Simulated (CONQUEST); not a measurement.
BP:

```
P B
1.0
     3.20885    0.00000    0.00000
     0.00000    3.20885    0.00000
     0.00000    0.00000    4.53800
P B
2 2
Direct
  0.49849 0.99955 0.75510
  0.99849 0.49955 0.25510
  0.49720 0.49063 0.49967
  0.99720 0.99063 0.99967
```

The cell isn't the ideal one: atoms moved at random, drawn with an rms of 0.05 Å.

Base run:

| Quantity | Value |
| --- | --- |
| Program | CONQUEST 1.3 |
| Functional | PBE |
| Potentials or basis | PseudoDojo NC PBE, SZ, grid cutoff 120 Ha |
| k mesh | 8 × 8 × 6 |
| Occupations | fermi-dirac, width 0.05 eV |
| Spin | no spin polarisation |

Its results: band gap on the k mesh 3.05 eV; pressure 18.0 GPa; largest force 0.913 eV/Å.

After a change of settings the same cell gave: band gap on the k mesh 1.38 eV; pressure 4.0 GPa; largest force 0.706 eV/Å. Which change was it?
A. potentials or basis from PseudoDojo NC PBE, SZ, grid cutoff 120 Ha to PseudoDojo NC PBE, DZP, grid cutoff 120 Ha
B. potentials or basis from PseudoDojo NC PBE, SZ, grid cutoff 120 Ha to PseudoDojo NC PBE, DZP, multi-site functions of range 8 bohr, grid cutoff 120 Ha
C. potentials or basis from PseudoDojo NC PBE, SZ, grid cutoff 120 Ha to PseudoDojo NC PBE, DZP, multi-site functions of range 10 bohr, grid cutoff 120 Ha
D. potentials or basis from PseudoDojo NC PBE, SZ, grid cutoff 120 Ha to PseudoDojo NC PBE, DZP, multi-site functions of range 12 bohr, grid cutoff 120 Ha

B.

Caveats: the basis of atomic orbitals isn't converged, which shifts pressures, moduli and gaps; the atomic basis is small (some runs); multi-site functions contract the basis, which raises the energy a little and makes forces and stress less exact (some runs).

Run times: 10 timed runs behind this (PBE single point) needed 12 s to 2.1 min of wall time each (median 39 s), on one thread of various AMD EPYC and Intel Xeon processors. Launch command: `Conquest`. The hosts were shared, so the times are rough.
